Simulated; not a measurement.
Crystal: Fe.

```
Fe
1.0
     2.41537    0.00000    0.00000
     1.20126    2.35867    0.00000
     0.00726   -0.00016    4.27309
Fe
2
Direct
  0.13700 0.22948 0.25000
  0.86300 0.77052 0.75000
```

This isn't the form of Fe at room conditions, which is bcc.

Alike in all runs: program unnamed; functional PBEsol; potentials or basis built-in PAW; cutoff 420 eV (not typed: the program's choice for these potentials); k mesh 10 × 9 × 5; occupations fermi-dirac, width 0.05 eV.

Starts and where they ended:

```csv
start,free energy over the lowest (meV/atom),net moment (μB),site or absolute moments (μB),gap
"collinear spin, ferromagnetic start of up to 0.75 μB; fixed moment 1.5",211.1,1.50,Fe +0.77,-
"collinear spin, ferromagnetic start of up to 1.5 μB; fixed moment 3",127.4,3.00,Fe +1.53,-
"collinear spin, program default start; fixed moment 0",227.8,0.00,-,-
"collinear spin, ferromagnetic start of up to 6 μB; fixed moment 12",10694.0,12.00,Fe +4.87,-
"collinear spin, ferromagnetic start of up to 3 μB; fixed moment 6",116.8,6.00,Fe +2.93,-
"collinear spin, ferromagnetic start of up to 3.75 μB; fixed moment 7.5",1130.6,7.50,Fe +3.45,-
"collinear spin, ferromagnetic start of up to 2.25 μB; fixed moment 4.5",0.0,4.50,Fe +2.27,-
"collinear spin, ferromagnetic start of up to 4.5 μB; fixed moment 9",3485.6,9.00,Fe +3.94,-
```

All polarised runs hold their moment fixed, so the table maps the energy against it. A still lower state may exist.

Caveats: the cell is far from rest, so the order of the states can change on relaxing; the total moment is fixed, so each spin has its own Fermi level.

Run times: 8 timed runs behind this (PBEsol single point; inputs of 2 atoms) took 4.6 to 10 s of wall time each (median 7.9 s), on 2 threads of Arm Neoverse V2. Launch command: `dft run input.yaml --threads 2 --pin off --max-ram 5632MiB --backend cpu --events-out ev --progress --plain --runs-dir out`. The hosts were shared, so the times are rough. The program was a development build.
